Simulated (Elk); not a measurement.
Set up this calculation in Elk 11.2.3 (patched build), as the native input.

- Task: band structure
- Functional: LDA
- Potentials or basis: APW+lo
- rgkmax: 8
- k mesh: 8 × 8 × 8
- Occupations: fermi-dirac, width 0.05 eV
- Spin: no spin polarisation
- Band path: G-X-W-K-G-L-U-W-L-K
- Local orbitals added to the species files: ["Ca d", "S d"]
- tasks: [0, 21]
- Muffin-tin radii: Ca 2.4, S 2.2 bohr
- gmaxvr: 14
- lmaxapw: 9
- lmaxo: 8
- nrmtscf: 1.5
- nempty: 8
- epspot: 1e-06
- epsengy: 1e-05
- maxscl: 120
- tforce: yes

Crystal: CaS (Oldhamite).

```
CELL_PARAMETERS angstrom
0.00000 2.84300 2.84300
2.84300 0.00000 2.84300
2.84300 2.84300 0.00000
ATOMIC_POSITIONS crystal
Ca 0.00000 0.00000 0.00000
S 0.50000 0.50000 0.50000
```

These files were run (other wordings do the same):

elk.in

```
tasks
  0
  21

xctype
  3

rgkmax
  8.0

gmaxvr
  14.0

lmaxapw
  9

lmaxo
  8

nrmtscf
  1.5

nempty
  8

epspot
  1e-06

epsengy
  1e-05

maxscl
  120

stype
  3

swidth
  0.001837466

tforce
  .true.

plot1d
  10 80
  0.0 0.0 0.0
  0.5 0.0 0.5
  0.5 0.25 0.75
  0.375 0.375 0.75
  0.0 0.0 0.0
  0.5 0.5 0.5
  0.625 0.25 0.625
  0.5 0.25 0.75
  0.5 0.5 0.5
  0.375 0.375 0.75

sppath
  './'

avec
  0.00000000000 5.37249137231 5.37249137231
  5.37249137231 0.00000000000 5.37249137231
  5.37249137231 5.37249137231 0.00000000000

atoms
  2
  'Ca.in'
  1
  0.0000000000 0.0000000000 0.0000000000   0.000 0.000 0.000
  'S.in'
  1
  0.5000000000 0.5000000000 0.5000000000   0.000 0.000 0.000

ngridk
  8 8 8
```

Ca.in

```
 'Ca'                                       : spsymb
 'calcium'                                  : spname
  -20.0000                                  : spzn
   73057.72475                              : spmass
  0.447214E-06    2.4000    50.3684    500    : rminsp, rmt, rmaxsp, nrmt
   8                                        : nstsp
   1   0   1   2.00000  T                   : nsp, lsp, ksp, occsp, spcore
   2   0   1   2.00000  T
   2   1   1   2.00000  T
   2   1   2   4.00000  T
   3   0   1   2.00000  F
   3   1   1   2.00000  F
   3   1   2   4.00000  F
   4   0   1   2.00000  F
   1                                        : apword
    0.1500   0  F                           : apwe0, apwdm, apwve
   0                                        : nlx
  5    : nlorb
   0   2                                    : lorbl, lorbord
    0.1500   0  F                           : lorbe0, lorbdm, lorbve
    0.1500   1  F
   1   2                                    : lorbl, lorbord
    0.1500   0  F                           : lorbe0, lorbdm, lorbve
    0.1500   1  F
   0   2                                    : lorbl, lorbord
    0.1500   0  F                           : lorbe0, lorbdm, lorbve
   -1.7208   0  T
   1   2                                    : lorbl, lorbord
    0.1500   0  F                           : lorbe0, lorbdm, lorbve
   -1.0235   0  T
   2   2
    0.3000   0  F
    0.3000   1  F
```

S.in

```
 'S'                                        : spsymb
 'sulphur'                                  : spname
  -16.0000                                  : spzn
   58450.91931                              : spmass
  0.500000E-06    2.2000    35.5775    400    : rminsp, rmt, rmaxsp, nrmt
   7                                        : nstsp
   1   0   1   2.00000  T                   : nsp, lsp, ksp, occsp, spcore
   2   0   1   2.00000  T
   2   1   1   2.00000  T
   2   1   2   4.00000  T
   3   0   1   2.00000  F
   3   1   1   2.00000  F
   3   1   2   2.00000  F
   1                                        : apword
    0.1500   0  F                           : apwe0, apwdm, apwve
   0                                        : nlx
  4    : nlorb
   0   2                                    : lorbl, lorbord
    0.1500   0  F                           : lorbe0, lorbdm, lorbve
    0.1500   1  F
   1   2                                    : lorbl, lorbord
    0.1500   0  F                           : lorbe0, lorbdm, lorbve
    0.1500   1  F
   0   2                                    : lorbl, lorbord
    0.1500   0  F                           : lorbe0, lorbdm, lorbve
   -0.6346   0  T
   2   2
    0.3000   0  F
    0.3000   1  F
```

Potentials or basis: APW+lo.

Run with:

```bash
$ OMP_NUM_THREADS=2 elk
```

Results of the run:

The band gap on the k mesh is 2.14 eV, indirect (least direct gap 2.97 eV). The band gap along the path is 2.14 eV, indirect (least direct gap 2.97 eV).

Run time: 10 s on 2 threads of Arm Neoverse V1, on a shared host, peak memory 0.09 GiB.
